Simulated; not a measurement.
# HfS3: gap on mesh against amplitude

Results calculated with an electronic-structure code, not measured. A normal mode of the cell frozen into a crystal at growing amplitude, by plane-wave density functional theory with PAW datasets, the gap read on the k mesh, zero where bands cross the Fermi level.

The cell before atoms are moved (space group P2_1/m, No. 11):
```
CELL_PARAMETERS angstrom
5.05470 0.00000 0.02460
0.00000 3.58010 0.00000
-1.14370 0.00000 8.82540
ATOMIC_POSITIONS crystal
Hf 0.28380 0.75000 0.65640
Hf 0.71620 0.25000 0.34360
S 0.88150 0.75000 0.16600
S 0.11850 0.25000 0.83400
S 0.23790 0.25000 0.44530
S 0.76210 0.75000 0.55470
S 0.53220 0.25000 0.82990
S 0.46780 0.75000 0.17010
```

Settings of every row: functional PBE; dispersion D3(BJ); spin none; wave cutoff 420 eV; k mesh 6x8x4; occupations gaussian; smearing width 0.05 eV; k shift 0x0x0; start relaxed.

Atom:
| element | mode x (displacement for amplitude 1) | mode y (displacement for amplitude 1) | mode z (displacement for amplitude 1) |
| --- | --- | --- | --- |
| Hf | 0.687 | 0 | 0.0264 |
| Hf | -0.687 | 0 | -0.0264 |
| S | -0.9666 | 0 | -0.2564 |
| S | 0.9666 | 0 | 0.2564 |
| S | -0.2785 | 0 | 0.0172 |
| S | 0.2785 | 0 | -0.0172 |
| S | 0.9689 | 0 | -0.2044 |
| S | -0.9689 | 0 | 0.2044 |

Limits: semilocal functionals tend to give too small a gap; no spin-orbit coupling, which shifts gaps with heavier elements (HfS3); the cell comes from a prototype or a list of computed structures and needn't be the stable phase.

| row | amplitude (Å of the largest displacement) | gap on mesh (eV) |
| --- | --- | --- |
| 1 | -0.3 | 0.819 |
| 2 | -0.225 | 0.916 |
| 3 | -0.15 | ? |
| 4 | -0.075 | 1.014 |
| 5 | 0 | 1.029 |
| 6 | 0.075 | 1.019 |
| 7 | 0.15 | 0.988 |
| 8 | 0.225 | 0.929 |
| 9 | 0.2625 | 0.892 |
| 10 | 0.3 | 0.853 |

Question: what gap on mesh should row 3 give?

Worked fit of gap on mesh. Take t = amplitude, in Å of the largest displacement. The shown rows have t = -0.3, -0.225, -0.075, 0, 0.075, 0.15, 0.225, 0.2625, 0.3. Least squares give gap on mesh = 1.0292 + 0.045 × t − 2.142 × t² eV; a straight line predicts inner rows, each left out in turn, worse (root mean square 0.071 against 0.0033 eV). The rows lie off it by -0.004, 0.005, 0.000, 0.000, -0.002, 0.000, -0.002, -0.001, 0.003 (root mean square 0.0026 eV). The withheld row has t = -0.15, so the fit gives 1.0292 + 0.045 × (-0.15) − 2.142 × (-0.15)² = 0.974 eV.

The calculation gave 0.975 eV. The fit lies 0.001 eV (0.48 % of the column's range) below it, one unit of the last digit.
